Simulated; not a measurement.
Input and command of a plane-wave DFT calculation:

```yaml
crystal:
  lattice:
    - [3.6888504675, 0.0, 0.0]
    - [0.0, 4.2793768804, 0.0]
    - [0.0, 0.0, 42.8162373213]
  atoms:
    - { symbol: Ge, position: [0.75, 0.6276891029, 0.4018115651] }
    - { symbol: S, position: [0.25, 0.0123527571, 0.4064143486] }
    - { symbol: S, position: [0.75, 0.5123527571, 0.4568604346] }
    - { symbol: Ge, position: [0.25, 0.1276891029, 0.4614632181] }
    - { symbol: Ge, position: [0.25, 0.6276891029, 0.5385367819] }
    - { symbol: S, position: [0.75, 0.0123527571, 0.5431395654] }
    - { symbol: S, position: [0.25, 0.5123527571, 0.5935856514] }
    - { symbol: Ge, position: [0.75, 0.1276891029, 0.5981884349] }
  periodic: [true, true, false]
basis:
  ecutwfc: 420
kpoints:
  mp_grid: { grid: [8, 6, 1] }
  band_path:
    path:
      - [0, 0, 0]
      - [0.5, 0, 0]
      - [0.5, 0.5, 0]
      - [0, 0.5, 0]
      - [0, 0, 0]
      - [0.5, 0.5, 0]
    npoints: 8
hamiltonian:
  xc: pbe
  dispersion: d3bj
scf:
  occupations: { method: gaussian, width: 0.02 }
output:
  forces: true
  stress: true
  eigenvalues: true
  write_density: true
  write_potential: true
  elf: true
  volumetric_format: npy
relax:
  adjacent_minimum: "off"
  f_tol: 0.01
  max_steps: 50
  constraints: [{ sites: [0, 4], fix: xy }]
```

```bash
dft run input.yaml --threads 2 --pin off --max-ram 5120MiB --backend cpu --events-out ev --progress --plain --runs-dir out
```

Processor: AMD EPYC 9R45 96-Core Processor (Zen 5), 2 threads, on a host shared with other jobs.

**Question.** Estimate time, memory and problem size.

**Answer.** About 91 s on 2 threads of AMD EPYC 9R45 96-Core Processor (Zen 5), on a shared host, peak memory 1.4 GiB. It solves 48 bands at 20 k points (the mesh reduced by symmetry) with about 13229 plane waves, in 55 SCF iterations over 7 ionic steps.
